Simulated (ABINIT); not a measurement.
CaSi2:

```
Ca Si
1.0
     1.91913    1.10801    5.27851
    -1.91913    1.10801    5.27851
     0.00000   -2.21602    5.27851
Ca Si
1 2
Direct
  0.00000 0.00000 0.00000
  0.19684 0.19684 0.19684
  0.80316 0.80316 0.80316
```

The cell is a database's computed one.

| Property | Result |
| --- | --- |
| Program | ABINIT 10.8.3 (patched build) |
| Task | single point |
| Functional | PBE |
| Potentials or basis | JTH PAW PBE v2.0 |
| Cutoff | 517 eV |
| k mesh | 8 × 8 × 8 |
| Occupations | fermi-dirac, width 0.05 eV |
| Spin | no spin polarisation |

On this cell: pressure 0.2 GPa; largest force 0.098 eV/Å; band gap on the k mesh none (metal or under the smearing width).

The same run follows on a disturbed copy (atoms moved at random, drawn with an rms of 0.05 Å):

```xyz
3
Lattice="1.9191 1.1080 5.2785 -1.9191 1.1080 5.2785 0.0000 -2.2160 5.2785" Properties=species:S:1:pos:R:3 pbc="T T T"
Ca   -0.0027    0.0226   -0.0315
Si   -0.0296    0.0294    3.1232
Si    0.0560    0.0158   12.7153
```

What changes?

The energy (extrapolated to zero smearing) moves by +12.3 meV/atom; pressure 0.3 GPa; largest force 0.836 eV/Å; band gap on the k mesh none (metal or under the smearing width).

Forces in eV/Å, atoms in the order of the input:
```
Ca   0.029 -0.002  0.187
Si   0.766 -0.183 -0.008
Si  -0.795  0.185 -0.179
```

Stress tensor (GPa, compression positive):
```
 0.66 -1.24  1.14
-1.24  0.16 -0.29
 1.14 -0.29  0.12
```

Of two timed runs behind this (PBE single point; inputs of 3 atoms), the shorter needed 3.1 min of wall time and the longer 13 min, on one thread of Arm Neoverse V1. Launch command: `abinit run.abi > log 2>&1`. The hosts were shared, so the times are rough.
